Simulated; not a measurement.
# PbS under changes of volume

One of the cells (26.664 Å³/atom); the others are scaled copies at fixed shape and fractional positions:

```xyz
4
Lattice="2.0800 -5.9913 0.0000 2.0800 5.9913 0.0000 0.0000 0.0000 4.2793" Properties=species:S:1:pos:R:3 pbc="T T T"
Pb    2.0800    4.4268    1.0698
Pb    2.0800   -4.4268    3.2095
S     2.0800    1.7399    1.0698
S     2.0800   -1.7399    3.2095
```

Measurements of this composition are mostly on another form, of space group No. 225.

| Property | Result |
| --- | --- |
| Program | unnamed code |
| Functional | r2SCAN |
| Potentials or basis | all-electron LAPW, scalar-relativistic |
| Cutoff | 202 eV (chosen from the basis error) |
| Basis error allowed | 0.002 eV/atom |
| k mesh | 7 × 7 × 6 |
| Occupations | fermi-dirac, width 0.05 eV |
| Spin | no spin polarisation |

```csv
volume (Å³/atom),energy over the lowest point (meV/atom),pressure (GPa),gap on the mesh (eV),largest force (eV/Å)
25.064,18.25,3.9,1.38,0.408
25.597,?,?,?,?
26.130,1.77,1.1,1.49,0.119
26.664,0.00,0.0,1.53,0.038
27.197,1.98,-1.1,1.57,0.133
27.730,7.32,-2.1,1.60,0.246
28.263,15.68,-2.9,1.62,0.352
```

What does the run at 25.597 Å³/atom give?

Energy over the lowest point 7.70 meV/atom; pressure 2.5 GPa; gap on the mesh 1.44 eV; largest force 0.258 eV/Å.

Worked out: A Birch-Murnaghan fit of order 3 (a polynomial in V^(-2/3)) to the other rows has its minimum at 26.64 Å³/atom with B0 = V·E''(V) = 56 GPa and B' = 4.3 at fixed shape and positions, which overstates the stiffness. It gives 7.69 meV/atom at 25.597 Å³/atom, against the run's 7.70, and -dE/dV = 2.5 GPa, against 2.5. A parabola through the other rows of the gap, of slope 2.63 eV per unit of ln V there, gives 1.44 eV, against the run's 1.44.

Energies are extrapolated to zero smearing.

Caveats: spin-orbit coupling is left out, which as a rule narrows the gap of such compounds by several tenths of an eV; an odd mesh through Γ misses points on the zone boundary, where band edges often lie.

Cost: 7 timed runs behind this (r2SCAN single point; inputs of 4 atoms) took 30 to 32 s of wall time each (median 31 s), on 2 threads of Intel Xeon Platinum 8259CL (Skylake/Cascade Lake). Launch command: `dft run input.yaml --threads 2 --pin off --max-ram 8192MiB --backend cpu --events-out ev --progress --plain --runs-dir out`. The hosts were shared with other jobs. The program was a development build.
